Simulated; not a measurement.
SCF settings and convergence: Ag3Sn

Ag3Sn is taken as a measured crystal structure (space group Pmmn), 8 atoms in the cell. Source: COD entry 9011118, which need not be the ambient phase.

```
Ag Sn
1.0
     4.78020    0.00000    0.00000
     0.00000    5.96800    0.00000
     0.00000    0.00000    5.18430
Ag Sn
6 2
Direct
  0.00000 0.75000 0.33690
  0.00000 0.25000 0.33690
  0.50000 0.25000 0.66310
  0.50000 0.75000 0.66310
  0.50000 0.00000 0.17230
  0.00000 0.50000 0.82770
  0.00000 0.00000 0.83130
  0.50000 0.50000 0.16870
```

Site labels below count the atoms in this order, from 1.

These are results of DFT, PBE, PAW, plane waves, scalar-relativistic in a development build ahead of 0.2.0, not measurements.

```
Plane-wave cutoff : 420 eV
k-point mesh      : 6×5×6 (Γ-centred)
Occupations       : Fermi–Dirac smearing, 0.05 eV
Spin              : off
```

The starting density is a sum of atomic densities corrected by a trained network, so it is already close to self-consistency.

Command:
```sh
dft run input.yaml --threads 2 --pin off --max-ram 5120MiB --backend cpu --events-out ev --progress --plain --runs-dir out
```

Machine: 2 threads of Intel(R) Xeon(R) Platinum 8375C CPU @ 2.90GHz (Ice Lake) (shared host).

Each row changes the named settings. The search for lower states is off throughout, and rows that name a mixer don't switch to direct minimisation unless they say so. “A, then B” is a new run with the settings A changed by B. Counts include iterations that the program adds to test a close or to solve more bands, and some failed runs stop two short of their limit.

| settings | iteration limit | outcome | wall time (s) | result against the default run |
| --- | --- | --- | --- | --- |
| default SCF settings | default | converged in 7 iterations | 16 | reference |
| k-point mesh 3x3x3 | 70 | converged in 7 iterations | 3 | free energy shifted by +3.8 meV/atom, forces change by up to 0.104 eV/Å, pressure 4.0 GPa against 4.4 |
| linear mixing, β 0.3, no preconditioner | 70 | converged in 15 iterations | 20 | the same free energy |
| 0 bands beyond the filled ones | 70 | input refused | 0.08 | inconsistent input (scf.n_extra_bands, scf.occupations.method): n_bands = 71 leaves no empty band above the 71 bands per channel that the deck's 142 electrons occupy, [...] |
| 0 bands beyond the filled ones, then 12 bands beyond the filled ones | 70 | converged in 7 iterations | 14 | the same free energy |
| Fermi–Dirac smearing, width 0.15 eV | 70 | converged in 6 iterations | 14 | free energy shifted by -8.6 meV/atom, zero-width estimate shifted by -0.2 meV/atom, forces change by up to 0.022 eV/Å |
| fixed occupations | 70 | converged in 7 iterations | 22 | free energy shifted by +126 meV/atom, zero-width estimate shifted by +125 meV/atom, but the bands overlap, so whole fillings don't suit this cell, forces change by up to 0.190 eV/Å, pressure 6.1 GPa against 4.4 |
| cold smearing, width 2.0 eV | 70 | converged in 10 iterations | 20 | free energy shifted by +225 meV/atom, zero-width estimate shifted by -287 meV/atom, so these numbers say nothing of the material, forces change by up to 0.108 eV/Å, pressure -6.6 GPa against 4.4 |
| MSR1 mixing, preconditioner Resta | 70 | converged in 7 iterations | 14 | the same free energy, Resta's filter was dropped, as the levels read as a metal's, so the mixing went unfiltered |
| cutoff 120 eV | 70 | converged in 13 iterations | 5.6 | free energy shifted by +154736 meV/atom, so these numbers say nothing of the material, forces change by up to 2.789 eV/Å, pressure 58.5 GPa against 4.4 |
| Broyden, β 0.5, preconditioner LDOS | 70 | converged in 6 iterations | 12 | the same free energy |
| density-residual threshold 1e-4 eV | default | converged in 6 iterations | 12 | the same free energy, the program's other tests kept it going past the loose threshold |

With the default settings (MSR1 mixing, preconditioner Kerker) the run converges, with no gap on the k-mesh. At the default threshold and band count the same state takes 6 iterations at best (“Broyden, β 0.5, preconditioner LDOS”) and 15 at worst (“linear mixing, β 0.3, no preconditioner”). 1 of 12 runs gave no result.
